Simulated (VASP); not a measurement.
Write the native input for VASP 6.6.1 that does the following.

| Quantity | Value |
| --- | --- |
| Task | single point |
| Functional | PBE |
| Potentials or basis | VASP PAW PBE potentials, release 64 (Eu, S) |
| Cutoff | 520 eV |
| k mesh | 8 × 8 × 8 |
| Occupations | gaussian, width 0.022 eV |
| Spin | collinear spin, ferromagnetic start |
| Starting moments | [7.0, 0.0] μB |
| Further INCAR settings | ALGO = Normal; EDIFF = 1e-06; NBANDS = 22 |

The structure of EuS lies in POSCAR:

```
EuS
1.0
    0.0000000000      2.9785000000      2.9785000000
    2.9785000000      0.0000000000      2.9785000000
    2.9785000000      2.9785000000      0.0000000000
Eu S
1 1
Direct
    0.0000000000      0.0000000000      0.0000000000
    0.5000000000      0.5000000000      0.5000000000
```

These files were run (other wordings do the same):

INCAR

```
PREC = Accurate
ENCUT = 520
EDIFF = 1E-6
ISMEAR = 0
SIGMA = 0.022
LREAL = False
LASPH = True
NELM = 100
ALGO = Normal
ISIF = 2
LWAVE = False
LCHARG = False
ISPIN = 2
MAGMOM = 7 0
LORBIT = 11
LMAXMIX = 6
GGA = PE
NBANDS = 22
```

KPOINTS

```
Automatic mesh
0
Gamma
  8 8 8
```

Potentials or basis: VASP PAW PBE potentials, release 64 (Eu, S).

Command:

```sh
$ cat potpaw_PBE.64/Eu/POTCAR potpaw_PBE.64/S/POTCAR > POTCAR
$ mpirun -np 1 vasp_std > vasp.out
```

Results of the run:

The pressure is -2.8 GPa. The band gap on the k mesh is none (metal or under the smearing width), the net moment is 6.99 μB per cell and the site moments are Eu +6.59; S -0.07 μB. The valence electrons inside the program's atomic spheres are Eu 14.75; S 3.75.

Caveat: spin-orbit coupling is left out, which moves the levels of the heavy elements; a cell with one magnetic atom can't hold antiferromagnetic order, which such compounds often take; without U or exact exchange the f levels are misplaced, which can close gaps and shift moments and volumes.

Run time: 37 s on 1 thread of Intel(R) Xeon(R) 6975P-C (Granite Rapids), with other jobs on the host, peak memory 0.24 GiB.
